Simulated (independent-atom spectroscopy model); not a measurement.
GdSi₂Pt₂: electron-excited X-ray lines

Material: GdSi₂Pt₂, density 11.675 g/cm³ (from a cell in the Crystallography Open Database). Simulated for a thin foil from relativistic binary-encounter-Bethe cross sections with tabulated yields, Coster-Kronig feeding and branching; no absorption or detector response. Only a fixed set of main lines is modelled (Kα, Kβ; from Sc Lℓ, Lη, Lα, Lβ1-4,6,15, Lγ1-3; from Gd Mα and Mβ, which are rough), and Siegbahn partners within 80 eV are merged at their weighted mean. Lines under 0.5 % are left out.

Input settings:

```yaml
task: "edx"
elements: ["Gd", "Si", "Pt"]
counts: [1, 2, 2]
density: 11.675   # g/cm^3
beam_energy: 100.0   # keV
range_end: 10   # keV
```

Conditions: 100 keV beam, spectrum up to 10 keV.

```csv
energy (keV),assignment,relative intensity
1.185,"Gd Mα1,2",17.9
1.217,Gd Mβ,7.2
1.740,"Si Kα1,2",55.6
1.836,"Si Kβ1,3",1.5
2.050,"Pt Mα1,2",100.0
2.127,Pt Mβ,46.5
5.362,Gd Lℓ,1.1
6.054,"Gd Lα1,2",27.7
6.687,Gd Lβ4,2.4
6.713,Gd Lβ1,12.3
6.832,Gd Lβ3,3.4
7.102,"Gd Lβ2,15",4.7
7.790,Gd Lγ1,2.2
8.098,"Gd Lγ2,3",1.4
8.266,Pt Lℓ,2.7
9.362,Pt Lα2,5.6
9.443,Pt Lα1,49.7
9.975,Pt Lη,0.54
```

Q: How do the shares of the listed intensity compare with the atomic fractions?

A: Pt: 59.9 % of the intensity, 40.0 % of the atoms; Gd: 23.4 % of the intensity, 20.0 % of the atoms; Si: 16.7 % of the intensity, 40.0 % of the atoms. Ionisation cross sections and fluorescence yields differ from line to line.
